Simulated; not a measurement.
The system is InAs.

```
In As
1.0
     4.31140    0.00000    0.00000
    -2.15570    3.73378    0.00000
     0.00000    0.00000    7.08879
In As
2 2
Direct
  0.33333 0.66667 0.00059
  0.66667 0.33333 0.50059
  0.33333 0.66667 0.37491
  0.66667 0.33333 0.87491
```

Measurements of this composition are mostly on another form, of space group No. 216.

Base run:

| Quantity | Value |
| --- | --- |
| Program | unnamed code |
| Functional | PBE0 |
| Potentials or basis | built-in PAW |
| Cutoff | 420 eV (not typed: the program's choice for these potentials) |
| k mesh | 6 × 6 × 4 |
| Occupations | fermi-dirac, width 0.05 eV |
| Spin | no spin polarisation |

Its results: band gap on the k mesh 0.92 eV, direct; pressure -0.3 GPa.

Q: The run is repeated on the same cell with these changes: functional from PBE0 to HSE06. What comes out?

A: Band gap on the k mesh 0.39 eV, direct; pressure -0.1 GPa.

Caveats: spin-orbit coupling is left out, which moves the levels of the heavy elements; the PAW data sets come from PBE, with cores solved anew for the run's functional, which leaves a small shift of forces and pressure; the thresholds are loose for stress.

Wall times with 4 atoms in the input: PBE0 single point, 35 s; HSE06 band structure, 2.2 min. They ran on one NVIDIA H100 GPU, with 2 threads of AMD EPYC 7R13 (Zen 3). The times give a sense of scale, and aren't a controlled comparison. The hosts were shared, and the program was a development build.
